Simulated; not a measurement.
**CrB2: the effect of fixed moment**

CrB2:

```
Cr B
1.0
     2.97000    0.00000    0.00000
    -1.48500    2.57210    0.00000
     0.00000    0.00000    3.07000
Cr B
1 2
Direct
  0.00000 0.00000 0.00000
  0.66667 0.33333 0.50000
  0.33333 0.66667 0.50000
```

Alike in all runs:

| Property | Result |
| --- | --- |
| Program | unnamed code |
| Task | single point |
| Functional | PBE |
| Potentials or basis | built-in PAW |
| Cutoff | 420 eV (not typed: the program's choice for these potentials) |
| k mesh | 9 × 9 × 7 |
| Occupations | fermi-dirac, width 0.05 eV |

Problem. One run gave: energy over the lowest run 23.2 meV/atom; pressure -8.7 GPa. Which fixed moment did it use?
A. 6
B. 3.8
C. 2.2
D. 4.5
E. 0

Solution. E.

| fixed moment | spin | starting moments | energy over the lowest run (meV/atom) | pressure (GPa) |
| --- | --- | --- | --- | --- |
| 0 | collinear spin, program default start | - | 23.2 | -8.7 |
| 0.8 | collinear spin, ferromagnetic start | [0.8, 0.0, 0.0] μB | 2.7 | -6.5 |
| 1.5 | collinear spin, ferromagnetic start | [1.5, 0.0, 0.0] μB | 0.0 | -2.4 |
| 2.2 | collinear spin, ferromagnetic start | [2.2, 0.0, 0.0] μB | 48.5 | 5.4 |
| 3 | collinear spin, ferromagnetic start | [3.0, 0.0, 0.0] μB | 268.8 | 19.2 |
| 3.8 | collinear spin, ferromagnetic start | [3.8, 0.0, 0.0] μB | 671.4 | 36.4 |
| 4.5 | collinear spin, ferromagnetic start | [4.5, 0.0, 0.0] μB | 1149.9 | 53.0 |
| 6 | collinear spin, ferromagnetic start | [6.0, 0.0, 0.0] μB | 2582.0 | 91.0 |

Caveats: the total moment is fixed, so each spin has its own Fermi level; the thresholds are loose for stress; a cell with one magnetic atom can't hold antiferromagnetic order, which such compounds often take (some runs); the pressure on the cell as given is tens of GPa (some runs).

Cost: 8 timed runs behind this (PBE single point; inputs of 3 atoms) took 0.78 to 2.3 s of wall time each (median 1.8 s), on 2 threads of Arm Neoverse V2. Launch command: `dft run input.yaml --threads 2 --pin off --max-ram 5632MiB --backend cpu --events-out ev --progress --plain --runs-dir out`. The hosts were shared, and the program was a development build.
